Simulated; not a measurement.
A first try at an all-electron equation of state of AlAs, space group Fm-3m, using the program's Python interface.

`alas.py`:
```python
"""All-electron equation of state of AlAs."""

import warnings

import dft as az
from ase.eos import EquationOfState
from ase.units import GPa
import numpy as np

vectors0 = np.array([
    [0.0, 2.648456, 2.648456],
    [2.648456, 0.0, 2.648456],
    [2.648456, 2.648456, 0.0],
])
sites = [
    ("Al", (0.5, 0.5, 0.5)),
    ("As", (0.0, 0.0, 0.0)),
]


def on_lattice(cell):
    crystal = az.Crystal(lattice=az.Lattice.of(cell))
    for symbol, position in sites:
        crystal = crystal.atom(symbol, position)
    return crystal

warnings.simplefilter("ignore", az.DeckWarning)

volumes, energies = [], []
for scale in np.linspace(0.94, 1.06, 7):
    cell = vectors0 * scale ** (1 / 3)
    base = (
        on_lattice(cell).calculation()
        .functional("LDA")
        .occupations("fixed")
        .kpoints(6, 6, 6)
        .pseudopotentials("all_electron", lapw=True, basis_error=0.002)
    )
    r = base.run(threads=1, pin="off").report
    volumes.append(abs(np.linalg.det(cell)) / len(sites))
    energies.append(r["free_energy_ev"] / len(sites))
    print(f"{scale:.3f} {volumes[-1]:9.4f} A^3/atom {energies[-1]:16.5f} eV/atom  (estimated basis error {1000 * r['lapw_basis_errors']['total_ev_per_atom']:.2f} meV/atom)")
v0, e0, bulk = EquationOfState(volumes, energies, eos="birchmurnaghan").fit()
print(f"V0 = {v0:.4f} A^3/atom, B0 = {bulk / GPa:.1f} GPa")
```

```console
$ python alas.py
RunWarning: iter 1: σ=0 fill of 17 bands saw a band overlap (occupied 11.1861 eV > unoccupied 9.4048 eV) — on an unconverged iterate often a transient of an unconverged empty band; one that stands at the close is told there (band_overlap_at_count); if the run fails to converge, the spectrum is likely genuinely metallic at σ=0 — use a smearing of finite width or the tetrahedron method (which not every kind of run takes: see the entry of scf.occupations.method in the input reference), with at [...]
RunWarning: the bands overlap at the fill by count (17 filled at each k-point of a channel): the highest filled level, 11.591582 eV at k-index 8, stands 2.4300 eV over the lowest empty one, 9.161581 eV at k-index 12, so that a fill of the lowest levels lies lower and no gap is reported. A metal, or a carrier in a host's bands, wants a smearing of finite width or the tetrahedron method (`scf.occupations.method`). A defect's level that its images broaden is meant whole, and this fill is then the [...]
0.940   17.4625 A^3/atom     -34012.42617 eV/atom  (estimated basis error 0.70 meV/atom)
0.960   17.8340 A^3/atom     -34012.42417 eV/atom  (estimated basis error 0.70 meV/atom)
0.980   18.2056 A^3/atom     -34012.41794 eV/atom  (estimated basis error 0.69 meV/atom)
1.000   18.5771 A^3/atom     -34012.40793 eV/atom  (estimated basis error 0.68 meV/atom)
1.020   18.9487 A^3/atom     -34012.39454 eV/atom  (estimated basis error 0.69 meV/atom)
1.040   19.3202 A^3/atom     -34012.37815 eV/atom  (estimated basis error 0.71 meV/atom)
1.060   19.6917 A^3/atom     -34012.35912 eV/atom  (estimated basis error 0.69 meV/atom)
V0 = 17.4860 A^3/atom, B0 = 95.9 GPa
```
(Warnings from the package without file and line, shortened, repeats left out.)

The script ran to its end, but the result can't be trusted. Why?

The fault: fixed occupations, though the bands overlap at this level of theory. The correction:

```diff
--- before
+++ after
@@ -34,3 +34,3 @@
         .functional("LDA")
-        .occupations("fixed")
+        .occupations("fermi_dirac", width=0.1)
         .kpoints(6, 6, 6)
```

After the fix:

Output of `python alas.py`:
```text
0.940   17.4625 A^3/atom     -34012.53393 eV/atom  (estimated basis error 0.69 meV/atom)
0.960   17.8340 A^3/atom     -34012.53562 eV/atom  (estimated basis error 0.70 meV/atom)
0.980   18.2056 A^3/atom     -34012.53300 eV/atom  (estimated basis error 0.68 meV/atom)
1.000   18.5771 A^3/atom     -34012.52648 eV/atom  (estimated basis error 0.68 meV/atom)
1.020   18.9487 A^3/atom     -34012.51647 eV/atom  (estimated basis error 0.68 meV/atom)
1.040   19.3202 A^3/atom     -34012.50333 eV/atom  (estimated basis error 0.70 meV/atom)
1.060   19.6917 A^3/atom     -34012.48743 eV/atom  (estimated basis error 0.68 meV/atom)
V0 = 17.7876 A^3/atom, B0 = 90.7 GPa
```

Caveats:
- All-electron totals depend on functional, relativistic treatment and basis; only differences at equal settings carry meaning.
- For a metal this k-point mesh is coarse: on a finer one energies can move by several to tens of meV an atom and pressures by half a GPa or more, differences at one mesh by less.
- The structure comes from a database of computed cells and needn't be a stable or known phase.
- Finished in 17 s on 1 thread of Arm Neoverse V1 (shared host), peak memory 0.31 GiB.
